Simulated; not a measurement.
# Polymorphs of ZrSe₃

The calculation used an electronic-structure code, DFT PBE, scalar-relativistic, plane waves, PAW. Settings: cutoff 420 eV, Γ-centred meshes no coarser than 0.19 Å⁻¹ for metals and 0.3 Å⁻¹ for insulators (2π included), Gaussian smearing.

Temperature and zero-point effects are left out. Only the structures computed here compete, so a lower one can exist. The k mesh leaves about 4 meV/atom of noise in metals. Weakly bound directions are ill-defined at this level, which has no dispersion term (ZrSe3 P2_1/m). No run is spin-polarised.

```tsv
#	started from	space group	atoms	V (Å³/atom)	ΔE (meV/atom)	gap on mesh (eV)
1	database cell	P2_1/m (No. 11)	8	26.4	0	0.45
2	A15 type	Pm-3n (No. 223)	8	19.7	389	0.00
3	AlF3 type, changed	R-3m (No. 166)	4	34.1	514	0.00
4	ReO3 type	Pm-3m (No. 221)	4	35.9	547	0.00
5	TiAl3 (D0_22) type	I4/mmm (No. 139)	4	20.1	737	0.00
```

The lowest structure: Space group P2_1/m (No. 11), monoclinic, a = 5.483 Å, b = 3.781 Å, c = 10.266 Å, β = 97.0°. Zr has 8 Se at 2.75–2.91 Å; around Se on Wyckoff site e (2 atoms of the primitive cell) lie 1 Se at 2.37 Å; Se on Wyckoff site e (2 atoms of the primitive cell) is coordinated by 1 Se at 2.37 Å; Se on Wyckoff site e (2 atoms of the primitive cell) has 4 Zr at 2.75–2.91 Å. Its energy against the elements is -1.071 eV/atom. Formation energies are uncorrected and refer to the lowest elemental structures computed at the same level.

```cif
data_structure
_symmetry_space_group_name_H-M 'P2_1/m'
_symmetry_Int_Tables_number 11
_cell_length_a 5.4826
_cell_length_b 3.7807
_cell_length_c 10.2663
_cell_angle_alpha 90.000
_cell_angle_beta 96.990
_cell_angle_gamma 90.000
_cell_volume 211.22
loop_
_atom_site_label
_atom_site_type_symbol
_atom_site_symmetry_multiplicity
_atom_site_Wyckoff_symbol
_atom_site_fract_x
_atom_site_fract_y
_atom_site_fract_z
_atom_site_occupancy
Zr1 Zr 2 e 0.71670 0.25000 0.35454 1
Se1 Se 2 e 0.89664 0.75000 0.19454 1
Se2 Se 2 e 0.46371 0.75000 0.19458 1
Se3 Se 2 e 0.76157 0.75000 0.55056 1
```

The second: Space group Pm-3n (No. 223), cubic, a = 5.404 Å. Around Zr lie 12 Se at 3.02 Å; around Se lie 2 Se at 2.70 Å, 4 Zr at 3.02 Å and 8 Se at 3.31 Å.

Timing: 9 of the runs behind this (inputs of 2 to 8 atoms) took 9.8 s to 8 min of wall time each (median 69 s), on one thread of Intel Xeon 6975P-C (Granite Rapids) or Intel Xeon Platinum 8259CL (Skylake/Cascade Lake), where recorded. Launch command of the longest: `dft run input.yaml --threads 1 --pin off --max-ram 2560MiB --backend cpu --events-out ev --progress --plain --runs-dir out`. Some hosts were shared with other jobs. The program was a development build.
